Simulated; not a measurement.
## MnSe: experiment and calculation

**Experimental background.**

From a printed reference work, data compilation, for a bulk crystal of MnSe: lattice constant a 5.464 Å.

The runs below are set against these values where they give the same quantity.

Computed with an electronic-structure code, DFT PBE, scalar-relativistic, plane waves, PAW.

Cutoff 420 eV; k points 14×14×14 on the computed 2-atom cell (Γ-centred); Gaussian smearing, width 0.10 eV; collinear spin from starting moments 4.6 0.11 μB.

Relaxed structure, symmetry kept:

```
Mn Se
1.0
     0.00000    2.69089    2.69089
     2.69089    0.00000    2.69089
     2.69089    2.69089    0.00000
Mn Se
1 1
Direct
  0.00000 0.00000 0.00000
  0.50000 0.50000 0.50000
```

```
Space group                                                       : Fm-3m (No. 225)
Volume per atom                                                   : 19.48 Å³
Formation energy from the elements' standard states (uncorrected) : -0.307 eV/atom
Kohn–Sham band gap                                                : none (metal)
Density of states at the Fermi level                              : 0.97 states/eV per cell
Löwdin character within 0.5 eV of the Fermi level                 : Mn 3d 68 %, Se 4p 25 %, unprojected 5 %
Bulk modulus                                                      : 50 GPa
Its pressure derivative                                           : 5.9
Bader charges (e)                                                 : Mn (1 in the cell) 1.04, Se (1 in the cell) -1.04
Total moment                                                      : 4.61 μB per cell
Site moments (μB; atoms counted from 1 over the whole cell)       : Mn (atom 1) 4.18, Se (atom 2) 0.10
```

Only this magnetic start was tried.

A measured lattice constant a of MnSe is 5.464 Å (a printed reference work, data compilation); the calculated 5.382 Å misses it by -1.5 %. The calculation is for 0 K without zero-point motion. The calculated magnetic order may not be the real one, and cell, gap and energy hang on it, so these differences aren't the functional's alone.

Time and hardware: 11 of the runs behind this (inputs of 2 to 29 atoms) took 6.8 to 96 s of wall time each (median 8.4 s), on 1 to 10 threads of Arm Neoverse V2 or Intel Xeon Platinum 8259CL (Skylake/Cascade Lake), where recorded. Among them: PBE single point (7 runs), 6.8 to 8.4 s each on one thread; PBE cell relaxation, 24 s on 2 threads. Launch command of the longest: `dft run input.yaml --threads 10 --pin off --max-ram 40960MiB --backend cpu --events-out ev --progress --plain --runs-dir out`. The times give a sense of scale, and aren't a controlled comparison. Some hosts were shared, so the times are rough. The program was a development build.
